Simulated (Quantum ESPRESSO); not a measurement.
**CSO under changes of volume**

One of the cells (25.353 Å³/atom); the others are scaled copies at fixed shape and fractional positions:

```xyz
3
Lattice="3.2940 1.9018 2.0235 -3.2940 1.9018 2.0235 0.0000 -3.8036 2.0235" Properties=species:S:1:pos:R:3 pbc="T T T"
S     0.0000    0.0000    3.2842
O     0.0000    0.0000    6.0189
C     0.0000    0.0000    4.8425
```

The cell comes from a database or a generator and needn't be the stable form of this composition.

| Item | Value |
| --- | --- |
| Program | Quantum ESPRESSO 7.5 |
| Functional | PBEsol |
| Potentials or basis | GBRV 1.5 PBEsol |
| Cutoff | 612 eV |
| Density cutoff | 4898 eV |
| k mesh | 7 × 7 × 7 |
| Occupations | fermi-dirac, width 0.05 eV |
| Spin | no spin polarisation |

```tsv
volume (Å³/atom)	energy over the lowest point (meV/atom)	pressure (GPa)	gap on the mesh (eV)
23.831	?	?	?
24.338	5.74	2.3	5.00
24.845	0.65	0.8	4.96
25.353	0.00	-0.5	4.91
25.860	3.37	-1.7	4.86
26.367	10.38	-2.8	4.81
26.874	20.70	-3.8	4.77
```

**Question.** What does the run at 23.831 Å³/atom give?

**Answer.** Energy over the lowest point 15.72 meV/atom; pressure 3.9 GPa; gap on the mesh 5.05 eV.

Worked out: A Birch-Murnaghan fit of order 3 (a polynomial in V^(-2/3)) to the other rows has its minimum at 25.18 Å³/atom with B0 = V·E''(V) = 65 GPa and B' = 3.9 at fixed shape and positions, which overstates the stiffness. It gives 15.72 meV/atom at 23.831 Å³/atom, against the run's 15.72, and -dE/dV = 4.0 GPa, against 3.9. A straight line through the other rows of the gap, of slope -2.38 eV per unit of ln V, extrapolates to 5.05 eV, against the run's 5.05.

Energies are extrapolated to zero smearing.

Caveats: an odd mesh through Γ misses points on the zone boundary, where band edges often lie.

Time and hardware: 7 timed runs behind this (PBEsol single point; inputs of 3 atoms) took 16 s of wall time each, on 2 MPI ranks of Arm Neoverse V2. Launch command: `OMP_NUM_THREADS=1 mpirun -n 2 pw.x -nk 2 -in pw.in > pw.out`. The hosts were shared with other jobs.
